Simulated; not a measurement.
I need a phonon calculation by linear response of CaSb₂, space group P2_1/m. Use the program's Python interface. Level of theory: LDA, PAW, cutoff 450 eV, 6×6×4 k-points, Fermi-Dirac smearing of 0.1 eV.

```cif
data_structure
_symmetry_space_group_name_H-M 'P 1'
_symmetry_Int_Tables_number 1
_cell_length_a 4.6967
_cell_length_b 4.2708
_cell_length_c 9.0010
_cell_angle_alpha 90.000
_cell_angle_beta 103.029
_cell_angle_gamma 90.000
_cell_volume 175.90
loop_
_atom_site_label
_atom_site_type_symbol
_atom_site_fract_x
_atom_site_fract_y
_atom_site_fract_z
_atom_site_occupancy
Ca1 Ca 0.40929 0.25000 0.28778 1
Ca2 Ca 0.59071 0.75000 0.71222 1
Sb1 Sb 0.80039 0.25000 0.01947 1
Sb2 Sb 0.19961 0.75000 0.98053 1
Sb3 Sb 0.04999 0.25000 0.61697 1
Sb4 Sb 0.95001 0.75000 0.38303 1
```

`dfpt.py`:
```python
"""Zone-centre and zone-boundary phonons of CaSb2 by linear response."""

from pathlib import Path
import warnings

import dft
from ase import Atoms
import numpy as np

warnings.simplefilter("ignore", dft.DeckWarning)

atoms = Atoms(
    ["Ca", "Ca", "Sb", "Sb", "Sb", "Sb"],
    scaled_positions=[
        (0.409288, 0.25, 0.287782),
        (0.590712, 0.75, 0.712218),
        (0.800392, 0.25, 0.019473),
        (0.199608, 0.75, 0.980527),
        (0.04999, 0.25, 0.616972),
        (0.95001, 0.75, 0.383028),
    ],
    cell=[
        (4.696732, 0.0, 0.0),
        (0.0, 4.270804, 0.0),
        (-2.029298, 0.0, 8.769303),
    ],
    pbc=True,
)
casb2 = dft.Crystal.from_ase(atoms)

job = casb2.calculation()
job = job.functional("lda")
job = job.basis(450)
job = job.occupations("fermi_dirac", width=0.1)
job = job.kpoints(6, 6, 4)
job = job.phonons("dfpt", points=[(0, 0, 0), (0.5, 0, 0)])
res = job.run(runs_dir="runs")
ph = res.phonons

for q in ph.qpoints:
    thz = np.asarray(q.omega_inv_cm) / 33.35641
    print("q = ({:.2f}, {:.2f}, {:.2f})".format(*q.q_frac), np.round(thz, 2) + 0.0, "THz")
```

```console
$ python dfpt.py
RunWarning: eigensolver did not converge (k=0): 1 band(s) unlocked after 20 sweeps at ethr=1.13e-12 eV (storage-precision floor; scheduled 1.00e-12 eV) (lowest unlocked band 47, counted from 0; max residual 3.22e-6 eV among the unlocked bands, 3.22e-6 eV over every band); it also stands for any lines of this kind, at [...]
q = (0.00, 0.00, 0.00) [0.   0.   0.   0.95 1.17 1.36 1.63 2.1  2.59 3.49 3.53 3.61 3.64 3.72
 4.04 4.3  4.86 5.04] THz
q = (0.50, 0.00, 0.00) [0.48 1.56 1.57 1.8  1.81 2.09 2.65 2.86 3.1  3.28 3.34 3.39 3.84 3.85
 4.05 4.4  4.7  4.99] THz
```
(Warnings from the package without file and line, shortened.)

What to keep in mind:
- The cell isn't relaxed first, so the values belong to this volume.
- No non-analytic term is added, so at the zone centre the longitudinal optical modes of a polar crystal aren't split off.
- The structure comes from a database of computed cells and needn't be a stable or known phase.
- The structure is taken as given; imaginary modes can come from an unrelaxed or unstable start.
- The script silences the warnings on its input, which a real study should read.
- Finished in 17 min on 1 thread of Intel(R) Xeon(R) Platinum 8259CL CPU @ 2.50GHz (Skylake/Cascade Lake), on a shared host, peak memory 1.9 GiB.
